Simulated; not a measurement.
# B$_{2}$Ru: course of a relaxation

Method: DFT PBEsol, scalar-relativistic, plane waves, PAW. (420 eV cutoff, 12×8×10 k-mesh, Gaussian smearing of 0.10 eV, no spin polarisation)

What was changed: equal strain along all axes, cell held, atoms relaxed: -1.5 %.

Command:

```bash
dft run input.yaml --threads 1 --pin off --max-ram 2560MiB --backend cpu --events-out ev --progress --plain --runs-dir out
```

Input:

```yaml
crystal:
  lattice:
    - [2.8094891362, 0.0, 0.0]
    - [0.0, 4.553680487, 0.0]
    - [0.0, 0.0, 3.9626989817]
  atoms:
    - { symbol: B, position: [0.0, 0.8036906126, 0.362599458] }
    - { symbol: B, position: [0.0, 0.1963093874, 0.362599458] }
    - { symbol: B, position: [0.5, 0.3036906126, 0.637400542] }
    - { symbol: B, position: [0.5, 0.6963093874, 0.637400542] }
    - { symbol: Ru, position: [0.0, 0.0, 0.8487536218] }
    - { symbol: Ru, position: [0.5, 0.5, 0.1512463782] }
basis:
  ecutwfc: 420
kpoints:
  mp_grid: { grid: [12, 8, 10] }
hamiltonian:
  xc: pbesol
scf:
  occupations: { method: gaussian, width: 0.1 }
output:
  forces: true
  stress: true
  eigenvalues: true
relax:
  adjacent_minimum: "off"
  f_tol: 0.008
  max_steps: 40
```

F is the free energy.

Steps:

| step | F − F(1) (eV) | largest force component (eV/Å) |
| --- | --- | --- |
| 1 | 0.0000 | 0.414 |
| 2 | -0.0047 | 0.072 |
| 3 | -0.0049 | 0.001 |
| 4 | -0.0049 | 0.001 |

Relaxed structure:

```yaml
crystal:
  lattice:
    - [2.80949, 0.00000, 0.00000]
    - [0.00000, 4.55368, 0.00000]
    - [0.00000, 0.00000, 3.96270]
  atoms:
    - { symbol: B, position: [0.00000, 0.80370, 0.36325] }
    - { symbol: B, position: [0.00000, 0.19630, 0.36325] }
    - { symbol: B, position: [0.50000, 0.30370, 0.63675] }
    - { symbol: B, position: [0.50000, 0.69630, 0.63675] }
    - { symbol: Ru, position: [0.00000, 0.00000, 0.85176] }
    - { symbol: Ru, position: [0.50000, 0.50000, 0.14824] }
```

Symmetry: Pmmn, No. 59, orthorhombic system. The conventional cell has a = 2.809 Å, b = 4.554 Å, c = 3.963 Å, α = 90.00°, β = 90.00°, γ = 90.00°. B (site symmetry m) is surrounded by 3 B at 1.79 to 1.84 Å. Ru (site symmetry mm2) is surrounded by 8 B at 2.13 to 2.22 Å.

The run converged. It took 62 s on 1 thread of Arm Neoverse V1 (shared host), peak memory 0.49 GiB.